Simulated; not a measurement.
Runs of the program on NiI2. It takes space group R-3m (No. 166, trigonal). The conventional cell has a = 3.892 Å, b = 3.892 Å, c = 19.634 Å, α = 90.00°, β = 90.00°, γ = 120.00°. I (site symmetry 3m) has 3 Ni at 2.78 Å as nearest neighbours. Ni (site symmetry -3m) is surrounded by 6 I at 2.78 Å.

| cell | pressure (GPa) | moment (μB) |
| --- | --- | --- |
| relaxed to 10 GPa | 10.0 | 0.00 |
| relaxed to 20 GPa | 20.0 | 0.00 |
| relaxed to 5 GPa | 5.0 | 1.03 |
| relaxed | 0.0 | (a) |
| relaxed to 30 GPa | 30.0 | 0.00 |

Alike in all rows: task relaxation of cell and atoms; level PBEsol; potentials or basis all-electron LAPW, scalar-relativistic; spin collinear, ferromagnetic start; k mesh 8 × 8 × 8; smearing fermi-dirac 0.05 eV; basis error allowed 0.002 eV/atom.

Task: Fill in the values left out.

Result: (a) 1.91.

Caveats: the starting moments weren't kept (some runs).

Run times: 5 timed runs behind this (PBEsol cell relaxation; inputs of 3 atoms) took 1.7 to 3.1 min of wall time each (median 2.1 min), on 4 threads of Intel Xeon 6975P-C (Granite Rapids). The hosts were shared, so the times are rough. The program was a development build.
